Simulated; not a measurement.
# Fixed-spin-moment curve of MnAu (P4/mmm)

The source of the geometry is a structure from the Materials Project; atoms and cell stay fixed.

Common settings: PBE, 10×10×10 k mesh, Fermi–Dirac smearing of 0.03 eV. PAW means the program on its default frozen-core files; LAPW is all-electron LAPW. Site moments are integrated in spheres about the atoms, whose radii differ between the methods.

The reference run was typed so:

```yaml
crystal:
  lattice:
    - [3.188725, 0.0, 0.0]
    - [0.0, 3.188725, 0.0]
    - [0.0, 0.0, 3.309863]
  atoms:
    - { symbol: Mn, position: [0.5, 0.5, 0.5], spin: 4.0 }
    - { symbol: Au, position: [0.0, 0.0, 0.0] }
magnetization:
  spin_polarized: true
kpoints:
  mp_grid: { grid: [10, 10, 10] }
scf:
  occupations: { method: fermi_dirac, width: 0.03 }
  lower_state_search: "off"
hamiltonian:
  xc: pbe
  pseudopotentials: { kind: paw }
output:
  forces: true
  stress: true
  eigenvalues: true
  populations: true
  dos: { projected: true, de: 0.1, e_range: [-8, 5] }
  write_density: true
  write_potential: true
  elf: true
  volumetric_format: npy
```

Command: `dft run input.yaml --threads 1 --pin off --max-ram 3072MiB --backend cpu --events-out ev --progress --plain --runs-dir out`

The input for «total moment held at 3.77 μB» by PAW differs from it in these lines, output keys apart:

```diff
-    - { symbol: Mn, position: [0.5, 0.5, 0.5], spin: 4.0 }
+    - { symbol: Mn, position: [0.5, 0.5, 0.5], spin: 3.77 }
+  initial_magnetization: 3.77
+  spin_locking: { lock_magnetization: hard }
```

The input for «total moment held at 5.24 μB» by LAPW differs from it in these lines, output keys apart:

```diff
-    - { symbol: Mn, position: [0.5, 0.5, 0.5], spin: 4.0 }
+    - { symbol: Mn, position: [0.5, 0.5, 0.5], spin: 5.24 }
+  initial_magnetization: 5.24
+  spin_locking: { lock_magnetization: hard }
-  pseudopotentials: { kind: paw }
+  pseudopotentials: { kind: all_electron, lapw: { basis_error: 0.001 } }
```

Each run fixes M = N↑ − N↓ with two Fermi levels; the holding field B = (E_F↑ − E_F↓)/2μB is the slope of the free energy against M over μB. Energies count from each method's free run. The held moment starts on the atoms that carry the free run's moments.

Q: Does the cell keep a net moment when the moments are free, and how does its energy change with a held moment?

A: The free run ends with M = 4.19 μB per cell. 
| M (μB/cell) | ΔF PAW (meV/cell) | ΔF LAPW (meV/cell) | B, PAW (T) | largest site moment, PAW (μB) | pressure, PAW (GPa) |
| --- | --- | --- | --- | --- | --- |
| 0.00 | +1638.6 | – | – | 0.00 | -19.3 |
| 1.38 | +1347.5 | +1341.0 | -5489 | 1.49 | -15.7 |
| 2.81 | +611.2 | +611.3 | -11420 | 2.99 | -9.6 |
| 3.77 | +59.3 | +59.5 | -5611 | 3.75 | -3.7 |
| 4.61 | +102.8 | +102.8 | +7747 | 4.19 | 1.8 |
| 5.24 | +609.7 | +609.5 | +20697 | 4.44 | 7.2 |
| 6.29 | +2670.1 | – | +46698 | 4.76 | 20.8 |

Against an unpolarised PAW run, spin polarisation gains 819.3 meV per atom; the pressure goes from -19.3 to -1.0 GPa, the usual magnetovolume effect: the magnetic state wants the larger volume.

Separate runs put a uniform field on the spins (g = 2):

| field (T) | M PAW (μB/cell) | M LAPW (μB/cell) |
| --- | --- | --- |
| 300 | 4.215 | 4.215 |
| 600 | 4.232 | 4.232 |

The rows needn't lie on one branch: at M = 0 the run is unmagnetised, so slopes across such rows needn't follow B.

The runs typed with the search for lower states off end where their start leads. Spin–orbit coupling is left out although heavy atoms are present. These are results for the start and cell typed. The real compound can order otherwise, in a larger cell, or not at all, since semilocal functionals at zero temperature often overstate magnetism.

Timing: 19 timed runs behind this (inputs of 2 atoms) took 6.4 s to 3 min of wall time each (median 21 s), on one thread of Arm Neoverse V1. The hosts were shared, so the times are rough. The program was a development build.
